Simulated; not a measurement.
**GeP3 polymorphs, one row open**

All numbers below come from DFT PBE, scalar-relativistic, plane waves, PAW. All cells share a 420 eV cutoff and Γ-centred k meshes spaced about 0.3 Å⁻¹ or finer (0.25 for metals, 2π included). No spin polarisation.

Temperature and zero-point effects are left out. Rows are sorted by volume; energies count from the lowest form computed. Coordination counts P atoms around Ge (those within 1.25 times the shortest such distance or 1.15 times the sum of covalent radii; a plus sign parts nearer from farther groups).

```
row      form    source  atoms  coordination  V (Å³/atom)  gap on mesh (eV)  ΔE (meV/atom)
  1  I4_1/amd  invented      8          Ge 6         16.1                 0            139
  2       R3m  invented      4          Ge 3         17.8                 0            100
  3      R-3m  invented      8        Ge 3+3         18.4                 0              0
  4        Cm  invented      4        Ge 3+2         18.9                 0            151
  5     P-3m1  invented      8          Ge 3         21.2                 0            125
  6  P6_3/mmc  invented     16          Ge 3         23.1                 0              ?
```

The cell of row 6:

Space group P6_3/mmc (No. 194). a = 6.961 Å, b = 6.961 Å, c = 8.798 Å, α = 90.00°, β = 90.00°, γ = 120.00°
```tsv
atom	site	symmetry	x	y	z
Ge	4f	3m.	0.3333	0.6667	0.5895
P	12k	.m.	0.1634	0.3269	0.4412
```

Problem. Estimate the missing energy, and say where the row ranks.

Solution. 85 meV/atom, which puts it above row 3 and below row 2. Counting P atoms around Ge, row 6 has Ge 3 and the lowest form (row 3) has Ge 3+3. Row 6 and the lowest form (row 3) both hold P–P units of three or more atoms.

The R-3m cell has the structure into which a cell as deposited in COD relaxes.

The k mesh leaves some 4 meV/atom of noise in the energy of each metallic cell. Weakly bound directions are ill-defined at this level, which has no dispersion term (R3m, P-3m1, Cm), and this can change margins and order among such cells. In R3m, Cm an odd number of electrons in the primitive cell allows no gap without spin; a larger cell or a magnetic state could open one. Cells relaxed within their symmetry can be saddle points. Some types were kept out of the candidates beforehand, so the set may lack a known form.

R-3m lies lowest by a wide margin, in keeping with the known layered form of GeP3. Its 3+3 surroundings suggest a distorted octahedral arrangement, as in arsenic, with three strong bonds and three weaker contacts. Coordination alone does not set the order, however: sixfold Ge in I4_1/amd costs 139 meV/atom, and Cm, with 3+2, is highest of all.

The coordinates of row 6 show puckered layers in which P6 rings are linked by three-bonded Ge. Each P atom thus has its three bonds and a lone pair, whereas Ge is left with one electron outside its Ge–P bonds. Neighbouring layers are mirror images, so Ge faces Ge across the gap at more than a normal single-bond length, and P faces P. The estimated 85 meV/atom therefore probably reflects poorer interlayer bonding and lone-pair repulsion rather than broken P–P bonds. The incompletely paired Ge electrons also offer a plausible reason for the missing gap here.

Wall-clock times, where recorded: PBE phonon run, 73 s on 3 threads; PBE cell relaxation (13 runs, 4 to 16 atoms), 8.8 s to 6 min each on one thread. They ran on Intel Xeon at 2.7 GHz. Launch command of the longest: `dft run input.yaml --threads 1 --pin off --max-ram 2560MiB --backend cpu --events-out ev --progress --plain --runs-dir out`. Each time covers all that its run computed. The hosts were shared, so the times are rough. The program was a development build.
